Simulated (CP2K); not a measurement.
Runs of CP2K 2026.2 on SnAs. Symmetry: Fm-3m, No. 225, cubic system. Conventional cell: a = 5.681 Å, b = 5.681 Å, c = 5.681 Å, α = 90.00°, β = 90.00°, γ = 90.00°. Around Sn (site symmetry m-3m) lie 6 As at 2.84 Å. As (site symmetry m-3m) is surrounded by 6 Sn at 2.84 Å. 

```tsv
task	level	potentials or basis	cell	smearing	EPS_DEFAULT	NGRIDS	CUTOFF of the grids	points a segment of the path (NPOINTS)	bands added on the path	gap on the mesh (eV)	pressure (GPa)
single point	PBEsol	POTENTIAL_UZH Sn GTH-PBE-q4, As GTH-PBE-q5; TZVP-MOLOPT-PBE-GTH basis	atoms moved at random, drawn with an rms of 0.05 Å	fermi-dirac 0.05 eV	1.0E-10	5	450 Ry	-	-	none	5.1
band structure	r2SCAN	POTENTIAL_UZH Sn GTH-SCAN-q4, As GTH-SCAN-q5; TZVP-MOLOPT-SCAN-GTH basis	as given	fermi-dirac 0.1 eV	1.0E-10	5	675 Ry	10	6	none	-1.0
band structure	SCAN	POTENTIAL_UZH Sn GTH-SCAN-q4, As GTH-SCAN-q5; TZVP-MOLOPT-SCAN-GTH basis	as given	fermi-dirac 0.0259 eV	1.0E-9	4	675 Ry	6	2	none	-0.5
single point	PBEsol	POTENTIAL_UZH Sn GTH-PBE-q4, As GTH-PBE-q5; TZVP-MOLOPT-PBE-GTH basis	as given	fermi-dirac 0.05 eV	1.0E-10	5	450 Ry	-	-	none	5.0
band structure	TASK	POTENTIAL_UZH Sn GTH-SCAN-q4, As GTH-SCAN-q5; TZVP-MOLOPT-SCAN-GTH basis	as given	fermi-dirac 0.05 eV	1.0E-10	5	675 Ry	10	6	none	(a)
```

Alike in all rows: no spin polarisation; k mesh 8 × 8 × 8.

Estimate the missing entries.

(a) 0.4.

Caveats: the basis of atomic orbitals isn't converged, which shifts pressures, moduli and gaps; the potentials were made for another functional, which shifts forces and pressure (some runs); spin-orbit coupling is left out, which moves the levels of the heavy elements (some runs).

A k mesh can miss the band edges, and the runs leave out spin-orbit coupling on As, Sn.

A gap of «none» marks a metal or a gap under the smearing width.

Wall times with 2 atoms in the input: PBEsol single point (2 runs), 21 to 29 s each; r2SCAN band structure, 50 s; TASK band structure, 53 s; SCAN band structure, 61 s. They ran on one thread of Intel Xeon Platinum 8488C (Sapphire Rapids). Launch command of the longest: `OMP_NUM_THREADS=1 cp2k.psmp -i snas_bands.inp -o snas_bands.out`. This isn't a like-for-like benchmark. The hosts were shared, so the times are rough.
